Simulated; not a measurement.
# BiAu$_{2}$: frozen-core PAW against all-electron methods

```
Bi Au
1.0
     0.00000    3.97100    3.97100
     3.97100    0.00000    3.97100
     3.97100    3.97100    0.00000
Bi Au
2 4
Direct
  0.50000 0.50000 0.50000
  0.75000 0.75000 0.75000
  0.12500 0.12500 0.12500
  0.62500 0.12500 0.12500
  0.12500 0.12500 0.62500
  0.12500 0.62500 0.12500
```

Atoms are numbered in the order listed.

Conventional cell: a = 7.942 Å, b = 7.942 Å, c = 7.942 Å, α = 90.00°, β = 90.00°, γ = 90.00°. Bi (atom 1) is surrounded by 12 Au at 3.29 Å and 4 Bi at 3.44 Å. Au (atom 3) is surrounded by 6 Au at 2.81 Å.

The geometry is COD entry 9013900, unchecked; take it as a test cell. It is an old determination, and later ones may differ.

No spin–orbit coupling, which matters for the heavy atoms here.

Levels of theory: DFT, PBE, PAW with the program's default frozen-core files, scalar-relativistic; DFT, PBE, all-electron PAW with datasets made for the crystal, scalar-relativistic; DFT, PBE, all-electron LAPW, scalar-relativistic.

For PAW: a Γ-centred 8×8×8 k mesh, Fermi–Dirac smearing of 0.05 eV, cutoff 420 eV, no spin polarisation. The crystal-made all-electron datasets (AE datasets) take a cutoff of 260 eV at this cell. LAPW targets a basis error of 0.5 meV/atom. The runs share mesh, smearing and spin set-up. Plane-wave (PAW) pressures include the program's estimate of the Pulay term.

Stress and pressure are positive in compression.

Spin–orbit coupling is left out, which moves gradients at and beside heavy atoms by some per cent and at worst by a factor of two.

In a metal, gradients converge slowly with the k mesh: the values move by tens of per cent from one mesh to another, at times in sign, so only the comparison on one mesh counts.

Levels count from the Fermi level.

| quantity | PAW | AE datasets | LAPW |
| --- | --- | --- | --- |
| pressure (GPa) | 6.26 | 6.26 | 6.25 |
| highest filled level at X (eV) | -1.439 | -1.439 | -1.439 |
| lowest empty level at X (eV) | 1.315 | 1.314 | 1.314 |
| highest filled level at Γ (eV) | -1.619 | -1.618 | -1.618 |
| lowest empty level at Γ (eV) | 0.044 | 0.044 | 0.044 |
| highest filled level at L (eV) | -1.619 | -1.618 | -1.618 |
| lowest empty level at L (eV) | 0.370 | 0.369 | 0.369 |
| field gradient Vzz at Au3 (10²¹ V/m²) | -25.02 | -25.54 | – |

PAW's pressure differs from the LAPW value by about 0.01 GPa or less.

Cost: 3 timed runs behind this (inputs of 6 atoms) took 21 s to 1.7 min of wall time each, on 2 threads (processor not recorded). The program was a development build.
